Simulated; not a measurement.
# Ni: the effect of functional

Ni:

```
Ni
1.0
     0.00000    1.74908    1.74908
     1.74908    0.00000    1.74908
     1.74908    1.74908    0.00000
Ni
1
Direct
  0.00000 0.00000 0.00000
```

The cell isn't the ideal one: volume scaled by 1.02.

Alike in all runs:

* Program: an electronic-structure code
* Task: single point
* Potentials or basis: all-electron LAPW, scalar-relativistic
* Cutoff: 315 eV (chosen from the basis error)
* Basis error allowed: 0.001 eV/atom
* k mesh: 13 × 13 × 13
* Occupations: fermi-dirac, width 0.05 eV
* Spin: collinear spin, ferromagnetic start
* Starting moments: [1.0] μB

| functional | pressure (GPa) | moment (μB) |
| --- | --- | --- |
| LDA | -14.2 | 0.62 |
| PBEsol | -6.6 | 0.63 |
| r2SCAN | ? | ? |

What does the run with functional r2SCAN give?

Pressure -3.7 GPa; moment 0.74 μB.

Time and hardware: 3 timed runs behind this needed 6.6 to 16 s of wall time each, on 2 threads of Intel Xeon Platinum 8488C (Sapphire Rapids). The hosts were shared with other jobs. The program was a development build.
